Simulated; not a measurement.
# BaSn: further runs on the relaxed cell

One table from this session's results is given with a row withheld; the runs are named, their logs left out.

Method: DFT PBEsol, scalar-relativistic, plane waves, PAW.

2 further runs of the same task are left out: 2 set aside as unsound or not needed. Runs told in other sessions of the task aren't counted.

### The starting structure

The structure is orthorhombic, space group Cmcm (No. 63). The conventional cell has a = 5.267 Å, b = 12.492 Å, c = 4.632 Å, α = 90.00°, β = 90.00°, γ = 90.00°. Ba (site symmetry m2m) has 7 Sn at 3.59 to 3.71 Å and 2 Ba at 4.11 Å in its first shell of neighbours. Sn (site symmetry m2m) is surrounded by 2 Sn at 2.95 Å and 7 Ba at 3.59 to 3.71 Å.

As a file:

```
CELL_PARAMETERS angstrom
2.63352 -6.24615 0.00000
2.63352 6.24615 0.00000
0.00000 0.00000 4.63192
ATOMIC_POSITIONS crystal
Ba 0.86431 0.13569 0.75000
Ba 0.13569 0.86431 0.25000
Sn 0.57313 0.42687 0.75000
Sn 0.42687 0.57313 0.25000
```

It is the result of an earlier relaxation at this level (volume 38.10 Å³/atom; gap on the mesh: none (metal)).

The first run:

File input.yaml:

```yaml
crystal:
  lattice:
    - [2.6069132448, -6.1830511926, 0.0]
    - [2.6069132448, 6.1830511926, 0.0]
    - [0.0, 0.0, 4.5851264951]
  atoms:
    - { symbol: Ba, position: [0.8643094753, 0.1356905247, 0.75] }
    - { symbol: Ba, position: [0.1356905247, 0.8643094753, 0.25] }
    - { symbol: Sn, position: [0.5731327606, 0.4268672394, 0.75] }
    - { symbol: Sn, position: [0.4268672394, 0.5731327606, 0.25] }
basis:
  ecutwfc: 420
kpoints:
  mp_grid: { grid: [10, 10, 10] }
hamiltonian:
  xc: pbesol
scf:
  occupations: { method: gaussian, width: 0.1 }
output:
  forces: true
  stress: true
  eigenvalues: true
relax:
  adjacent_minimum: "off"
  f_tol: 0.01
  max_steps: 30
  cell: { stress_tol: 0.1, fix: [volume] }
```

Command:

```bash
$ dft run input.yaml --threads 1 --pin off --max-ram 2560MiB --backend cpu --events-out ev --progress --plain --runs-dir out
```

Among the steps run: The cell scaled to 0.97 of its volume; Point at V/V0 = 1.03; Volume × 0.94; Volume × 1.06; Volume × 0.91; Point at V/V0 = 1.10; Point at V/V0 = 0.88.

One table of the session follows, with a row left open; its other results are not shown here.

It belongs to the step «Energy against volume». 

| volume (Å³/atom) | energy above the lowest point (meV/atom) | pressure (GPa) |
| --- | --- | --- |
| 33.524 | 67.3 | 5.27 |
| 34.667 | 35.7 | 3.63 |
| 35.810 | 14.9 | 2.22 |
| 36.953 | 3.5 | 1.02 |
| 38.096 | 0.0 | 0.00 |
| 39.239 | ? | ? |
| 40.382 | 12.0 | -1.59 |
| 41.906 | 31.0 | -2.36 |

**Question.** Estimate the row for volume (Å³/atom) = 39.239.

Worked estimate for «energy above the lowest point (meV/atom)». A straight line through the neighbours (38.096, 0.0) and (40.382, 12.0) gives 0.0 + (12.0 − 0.0) × (39.239 − 38.096) / (40.382 − 38.096) = 6.0; a parabola fitted to 4 rows on both sides gives 3.3.

The run gave: energy above the lowest point (meV/atom): 3.2; pressure (GPa): -0.86. In «energy above the lowest point (meV/atom)» the line misses by +2.8 and the parabola by +0.1.

Wall times with 4 atoms in the input, where recorded: PBEsol fixed-volume relaxation (7 runs), 52 to 60 s each on one thread of AMD EPYC 9R45 (Zen 5); PBEsol cell relaxation, 3.2 min on one thread of Arm Neoverse V1. This isn't a like-for-like benchmark. The hosts were shared with other jobs. The program was a development build.
